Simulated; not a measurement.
**Ti3Hg: what symmetry allows forces and stress to be**

```
Ti Hg
1.0
     4.02319    0.08331    0.08331
     0.08331    4.02319    0.08331
     0.08331    0.08331    4.02319
Ti Hg
3 1
Direct
  0.02047 0.49909 0.49909
  0.49909 0.02047 0.49909
  0.49909 0.49909 0.02047
  0.98135 0.98135 0.98135
```

These are results of DFT PBEsol, scalar-relativistic, plane waves, PAW, not measurements.

Plane waves to 420 eV, a k mesh through Γ of 9×9×9 on the computed 4-atom cell and Gaussian smearing (0.10 eV); no spin polarisation.

This distorted cell has space group R3m, with 6 operations.

Q: Without a calculation: in which directions can each atom feel a force?

A: A force must be left unchanged by every operation that keeps its atom in place, so it lies in the space that those operations leave fixed. Atoms that the group maps onto each other feel forces of one size.
```csv
atom,site symmetry,operations at the site,equivalent to atom,allowed force (Cartesian)
Ti1,.m,2,1,"in the plane normal to (0.00, 0.71, -0.71)"
Ti2,.m,2,1,"in the plane normal to (0.71, 0.00, -0.71)"
Ti3,.m,2,1,"in the plane normal to (-0.71, 0.71, 0.00)"
Hg4,3m,6,4,"along (0.58, 0.58, 0.58)"
```

That leaves 3 independent force components of 12, tied by 1 condition that the forces sum to zero, so 2 remain. A relaxation in this cell that keeps the symmetry moves the atoms in these directions alone.

Q: And the stress tensor?

A: It must be invariant under the point group, which leaves 2 independent components: xx = yy, xx = zz, yy = zz, yz = xz, yz = xy, xz = xy.

Q: Do the computed values obey this?

A: Yes. Forces (eV/Å):
```
Ti1 -0.657  0.029  0.029
Ti2  0.029 -0.657  0.029
Ti3  0.029  0.029 -0.657
Hg4  0.598  0.598  0.598
```

Stress (GPa, compression positive, xx yy zz yz xz xy): 7.30 7.30 7.30 -3.59 -3.59 -3.59. The program imposes the same operations on density, forces and stress, so this confirms the analysis and is no independent test of the calculation.

Spin–orbit coupling is left out, which can shift energies with elements as heavy as these.

Time and hardware: the PBEsol single point behind this (4 atoms in its input) took 7.6 s on one thread (processor not recorded). Command: `dft run input.yaml --threads 1 --pin off --max-ram 1331MiB --backend cpu --events-out ev --progress --plain --runs-dir out`. The program was a development build.
